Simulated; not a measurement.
A 10-atom cell of BaPbO3 (I4/mcm) from a materials database, relaxed with r2SCAN. It is tetragonal, I4/mcm (No. 140); a = 6.016 Å, c = 8.708 Å in the conventional setting, 15.76 Å³ an atom. Ba has 8 O at 2.77–3.01 Å; Pb has 6 O at 2.17–2.18 Å; O has 2 Pb at 2.17 Å and 2 Ba at 2.77 Å; O has 2 Pb at 2.18 Å and 4 Ba at 3.01 Å.

```cif
data_structure
_symmetry_space_group_name_H-M 'I4/mcm'
_symmetry_Int_Tables_number 140
_cell_length_a 6.0164
_cell_length_b 6.0164
_cell_length_c 8.7079
_cell_angle_alpha 90.000
_cell_angle_beta 90.000
_cell_angle_gamma 90.000
_cell_volume 315.20
loop_
_atom_site_label
_atom_site_type_symbol
_atom_site_symmetry_multiplicity
_atom_site_Wyckoff_symbol
_atom_site_fract_x
_atom_site_fract_y
_atom_site_fract_z
_atom_site_occupancy
Ba1 Ba 4 b 0.50000 0.00000 0.25000 1
Pb1 Pb 4 c 0.00000 0.00000 0.00000 1
O1 O 8 h 0.20205 0.70205 0.00000 1
O2 O 4 a 0.50000 0.50000 0.25000 1
```

The questions ask for values computed with an electronic-structure code on this geometry. No magnetic order and no zero-point or thermal motion.

(1) What gap does r2SCAN give, and where are the band edges?

(2) Estimate the gap with PBE on 6×6×6.

(3) Estimate the gap with PBE+SOC on 6×6×6.

(4) What does HSE06 give for the gap (4×4×4 mesh)?

(5) Roughly how does the cost of the PBE+SOC run (6×6×6) compare with r2SCAN's (6×6×6)?

(6) What do these levels agree on?

Answers

(1) With r2SCAN the gap is 0.13 eV and direct, at Γ.

(2) PBE gives a direct gap of 0.07 eV at Γ. (This is within a few times the smearing of 0.02 eV, so the filling near the edges can be smeared.) The gap differs by -0.06 eV from r2SCAN's.

(3) PBE+SOC gives a direct gap of 0.05 eV at Γ. (With 0.02 eV of smearing so small a gap leaves both edges partly filled, and it could close between the points sampled.) Spin-orbit coupling itself accounts for -0.018 eV. The gap differs by -0.08 eV from r2SCAN's.

(4) With HSE06 the gap is 0.34 eV and direct, at Γ. The gap differs by +0.21 eV from r2SCAN's.

(5) About 6 times as much (5 core-minutes against 50 core-seconds, on 4 threads of Arm Neoverse V1 (shared host)).

(6) r2SCAN covers 20 % of the step from PBE to HSE06, while HSE06 needs about 14 times r2SCAN's rough cost (on a coarser mesh). For gaps to 0.1 eV, spin-orbit coupling (up to 0.02 eV here) can be left out. All these functionals give a gap of the same kind, direct.

Only the levels marked +SOC include spin-orbit coupling.

Small gaps with spin-orbit coupling can be splittings of inverted bands, not the fundamental gap; semilocal functionals often invert bands that the real crystal keeps in order.

Gaps under 0.1 eV (PBE, PBE+SOC) can't be told from a closed one: the bands may be in normal order or already inverted, which a gap's size doesn't show.
